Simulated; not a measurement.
# TiSi2: the effect of target pressure

TiSi2:

```
Ti Si
1.0
     1.76511   -6.75928    0.00000
     1.76511    6.75928    0.00000
     0.00000    0.00000    3.56517
Ti Si
2 4
Direct
  0.10312 0.89688 0.25000
  0.89688 0.10312 0.75000
  0.75031 0.24969 0.25000
  0.24969 0.75031 0.75000
  0.44175 0.55825 0.25000
  0.55825 0.44175 0.75000
```

The cell comes from a database or a generator and needn't be the stable form of this composition.

Alike in all runs:

| Property | Result |
| --- | --- |
| Program | unnamed code |
| Task | relaxation of cell and atoms |
| Functional | r2SCAN |
| Potentials or basis | built-in PAW |
| Cutoff | 500 eV (not typed: the program's choice for these potentials) |
| k mesh | 8 × 8 × 8 |
| Occupations | fermi-dirac, width 0.05 eV |
| Spin | no spin polarisation |

Each run relaxes the cell or the atoms first.

One run gave: relaxed volume 12.04 Å³/atom. Which target pressure did it use?
A. 2 GPa
B. 10 GPa
C. 0 GPa
D. 30 GPa
E. 20 GPa

D.

```tsv
target pressure	relaxed volume (Å³/atom)
0 GPa	14.16
2 GPa	13.95
5 GPa	13.66
10 GPa	13.25
20 GPa	12.57
30 GPa	12.04
```

Caveats: the plane-wave basis is chosen anew once the cell has moved, so the energies of steps on either side of that aren't comparable; the PAW data sets come from PBE, with cores solved anew for the run's functional, which leaves a small shift of forces and pressure; the volume moved by over 15 % (some runs).

Timing: 6 timed runs behind this (r2SCAN cell relaxation; inputs of 6 atoms) needed 58 s to 1.9 min of wall time each (median 82 s), on 2 threads of Arm Neoverse V2. Launch command: `dft run input.yaml --threads 2 --pin off --max-ram 5632MiB --backend cpu --events-out ev --progress --plain --runs-dir out`. The hosts were shared, so the times are rough. The program was a development build.
